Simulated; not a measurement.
# PtS under changes of volume

One of the cells (18.672 Å³/atom); the others are scaled copies at fixed shape and fractional positions:

```
Pt S
1.0
     3.49446    0.00000    0.00000
     0.00000    3.49446    0.00000
     0.00000    0.00000    6.11629
Pt S
2 2
Direct
  0.00000 0.50000 0.00000
  0.50000 0.00000 0.50000
  0.00000 0.00000 0.25000
  0.00000 0.00000 0.75000
```

The cell comes from a database or a generator and needn't be the stable form of this composition.

| Quantity | Value |
| --- | --- |
| Program | unnamed code |
| Functional | PBEsol |
| Potentials or basis | all-electron LAPW, scalar-relativistic |
| Cutoff | 281 eV (chosen from the basis error) |
| Basis error allowed | 0.002 eV/atom |
| k mesh | 8 × 8 × 5 |
| Occupations | fermi-dirac, width 0.05 eV |
| Spin | no spin polarisation |

| volume (Å³/atom) | energy over the lowest point (meV/atom) | pressure (GPa) | gap on the mesh (eV) |
| --- | --- | --- | --- |
| 17.552 | 17.00 | 7.5 | 0.75 |
| 17.925 | 4.19 | 3.6 | 0.64 |
| 18.298 | 0.00 | 0.1 | 0.54 |
| 18.672 | 3.43 | -3.0 | 0.45 |
| 19.045 | 13.62 | -5.7 | 0.36 |
| 19.419 | 29.76 | -8.1 | 0.28 |
| 19.792 | ? | ? | ? |

Question: What does the run at 19.792 Å³/atom give?

Answer: Energy over the lowest point 51.18 meV/atom; pressure -10.2 GPa; gap on the mesh 0.20 eV.

Worked out: A Birch-Murnaghan fit of order 3 (a polynomial in V^(-2/3)) to the other rows has its minimum at 18.31 Å³/atom with B0 = V·E''(V) = 160 GPa and B' = 5.1 at fixed shape and positions, which overstates the stiffness. It gives 51.12 meV/atom at 19.792 Å³/atom, against the run's 51.18, and -dE/dV = -10.2 GPa, against -10.2. A straight line through the other rows of the gap, of slope -4.64 eV per unit of ln V (its deformation potential), extrapolates to 0.18 eV, against the run's 0.20.

Energies are extrapolated to zero smearing.

Caveats: spin-orbit coupling is left out, which moves the levels of the heavy elements; an odd mesh through Γ misses points on the zone boundary, where band edges often lie.

Run times: 7 timed runs behind this (PBEsol single point; inputs of 4 atoms) took 25 to 28 s of wall time each (median 27 s), on 2 threads of Arm Neoverse V2. Launch command: `dft run input.yaml --threads 2 --pin off --max-ram 6144MiB --backend cpu --events-out ev --progress --plain --runs-dir out`. The hosts were shared with other jobs. The program was a development build.
